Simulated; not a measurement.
# Ba2NF, one cell by several methods

```
Ba N F
1.0
     2.01082    1.16095    6.67510
    -2.01082    1.16095    6.67510
     0.00000   -2.32190    6.67510
Ba N F
2 1 1
Direct
  0.75764 0.75764 0.75764
  0.24236 0.24236 0.24236
  0.50000 0.50000 0.50000
  0.00000 0.00000 0.00000
```

Atoms are numbered in the order listed.

The conventional cell has a = 4.022 Å, b = 4.022 Å, c = 20.025 Å, α = 90.00°, β = 90.00°, γ = 120.00°. Ba (atom 1) is surrounded by 3 N at 2.77 Å and 3 F at 2.95 Å. N (atom 3) is surrounded by 6 Ba at 2.77 Å. F (atom 4) has 6 Ba at 2.95 Å as nearest neighbours.

Structure from Materials Project entry mp-1018096 (possibly hypothetical), not relaxed further.

Spin–orbit coupling is left out, though it moves levels of the heavy atoms by tenths of an eV or more.

All numbers are computed: DFT, r2SCAN, PAW with the program's default frozen-core files, scalar-relativistic; DFT, r2SCAN, all-electron LAPW, scalar-relativistic.

For PAW: a Γ-centred 8×8×8 k mesh, Fermi–Dirac smearing of 0.02 eV, cutoff 500 eV, no spin polarisation; the PAW files were made with PBE, and the program remakes their frozen cores for this functional. LAPW targets a basis error of 0.5 meV/atom. The runs share mesh, smearing and spin set-up. Plane-wave (PAW) pressures include the program's estimate of the Pulay term.

Stress and pressure are positive in compression.

Levels count from the top of the valence band.

PAW results:

| quantity | PAW |
| --- | --- |
| pressure (GPa) | -1.14 |
| stress xx (GPa) | -1.11 |
| stress zz (GPa) | -1.19 |
| force on Ba1, z (eV/Å) | 0.125 |
| band gap (eV) | 1.233 |
| highest filled level at Γ (eV) | -0.432 |
| lowest empty level at Γ (eV) | 2.110 |
| highest filled level at S0 (eV) | -0.075 |
| lowest empty level at S0 (eV) | 2.834 |
| highest filled level at F (eV) | 0.000 |
| lowest empty level at F (eV) | 1.233 |

(1) What does all-electron LAPW give for the same quantities?

Answers

(1) 
```
                       quantity    LAPW
                 pressure (GPa)   -1.12
                stress xx (GPa)   -1.10
                stress zz (GPa)   -1.17
         force on Ba1, z (eV/Å)   0.122
                  band gap (eV)   1.233
 highest filled level at Γ (eV)  -0.433
   lowest empty level at Γ (eV)   2.113
highest filled level at S0 (eV)  -0.075
  lowest empty level at S0 (eV)   2.835
 highest filled level at F (eV)   0.000
   lowest empty level at F (eV)   1.233
```

Timing: of two timed runs behind this (inputs of 4 atoms), the shorter took 57 s of wall time and the longer 78 s, on one thread (processor not recorded). Launch command: `dft run input.yaml --threads 1 --pin off --max-ram 3072MiB --backend cpu --events-out ev --progress --plain --runs-dir out`. The program was a development build.
